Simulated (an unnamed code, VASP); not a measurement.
BeTe: VASP beside the unnamed code

```xyz
4
Lattice="3.9475 0.0000 0.0000 -1.9737 3.4186 0.0000 0.0000 0.0000 6.5198" Properties=species:S:1:pos:R:3 pbc="T T T"
Be    1.9737    1.1395    3.2650
Be    0.0000    2.2791    0.0051
Te    1.9737    1.1395    5.6998
Te    0.0000    2.2791    2.4399
```

The cell comes from a database or a generator and needn't be the stable form of this composition.

Alike in both runs: functional PBEsol; k mesh 9 × 9 × 4; occupations gaussian, width 0.02 eV; no spin polarisation.

The unnamed code relaxed the structure, and its values are those at the end. VASP's run is a single point on that final structure, the one shown.

|  | VASP | unnamed code |
| --- | --- | --- |
| version | VASP 6.6.1 | unnamed code |
| potentials or method | VASP PAW PBE potentials, release 64 (Be, Te) | scalar-relativistic, plane waves, PAW |
| plane-wave cutoff (eV) | 520 | 520 |
| valence electrons in the cell | 16 | 36 |

```csv
,VASP,unnamed code,unnamed code less VASP
gap on the k mesh at the Fermi level (eV),2.12,2.14,+0.018
least direct gap on the mesh (eV),2.75,2.76,+0.009
pressure (GPa),0.3,0.0,-0.25
```

The two sets of potentials don't hold the same shells in valence.

Caveats: the PAW data sets were made with another functional, which shifts forces and pressure a little (VASP); spin-orbit coupling is left out, which moves the levels of the heavy elements; an odd mesh through Γ misses points on the zone boundary, where band edges often lie. A hybrid or GW would open this gap; PBEsol tends to underestimate it.

Run times:

|  | VASP | unnamed code |
| --- | --- | --- |
| wall time | not given | 24 s |
| run on | 1 core | 1 thread |
| processor | Intel Xeon Platinum 8488C (Sapphire Rapids) | Intel Xeon 6975P-C (Granite Rapids) |
| launch command | `mpirun -np 1 vasp_std > vasp.out` | `dft run input.yaml --threads 1 --pin off --max-ram 2048MiB --backend cpu --events-out ev --progress --plain --runs-dir out` |

Each time is that of a single run on a host shared with other jobs, which can slow it. The unnamed code's time covers its whole relaxation, of 5 steps. The unnamed code was a development build. These times show the scale of the cost.
